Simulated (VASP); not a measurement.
Crystal: CsI.

```xyz
2
Lattice="0.0000 3.9051 3.9051 3.9051 0.0000 3.9051 3.9051 3.9051 0.0000" Properties=species:S:1:pos:R:3 pbc="T T T"
Cs    0.0000    0.0000    0.0000
I     3.9051    3.9051    3.9051
```

The cell comes from a database or a generator and needn't be the stable form of this composition.

- Program: VASP 6.6.1
- Task: relaxation of cell and atoms
- Functional: RPBE
- Dispersion: D4
- Potentials or basis: VASP PAW PBE potentials, release 64 (Cs_sv, I)
- Cutoff: 600 eV
- k mesh: 6 × 6 × 6
- Occupations: fermi-dirac, width 0.05 eV
- Spin: no spin polarisation

At the start: pressure 0.4 GPa; volume 59.55 Å³/atom.

Task: How do energy, volume and symmetry change on relaxing?

Result: Over 4 steps the energy falls by 2.8 meV/atom and the volume is 62.17 Å³/atom (+4.4 %); space group Fm-3m (No. 225, to 0.05 Å).

The path:
```tsv
step	energy change (eV)	largest force (eV/Å)	pressure (GPa)	volume (Å³)
1	0.0000	0.0000	0.36	119.10
2	-0.0039	0.0000	0.19	121.42
3	-0.0054	0.0000	-0.06	125.26
4	-0.0056	0.0000	0.00	124.35
```

Final structure:
```
CELL_PARAMETERS angstrom
0.00000 3.96159 3.96159
3.96159 0.00000 3.96159
3.96159 3.96159 0.00000
ATOMIC_POSITIONS crystal
Cs 0.00000 0.00000 0.00000
I 0.50000 0.50000 0.50000
```

Caveat: the PAW data sets were made with another functional, which shifts forces and pressure a little.

Time and hardware: the RPBE+D4 cell relaxation behind this (2 atoms in its input) took 2.5 min (wall time) on one MPI rank of Intel Xeon Platinum 8375C (Ice Lake). Command: `mpirun -np 1 vasp_std > vasp.out`. The host was shared with other jobs, which can slow a run.
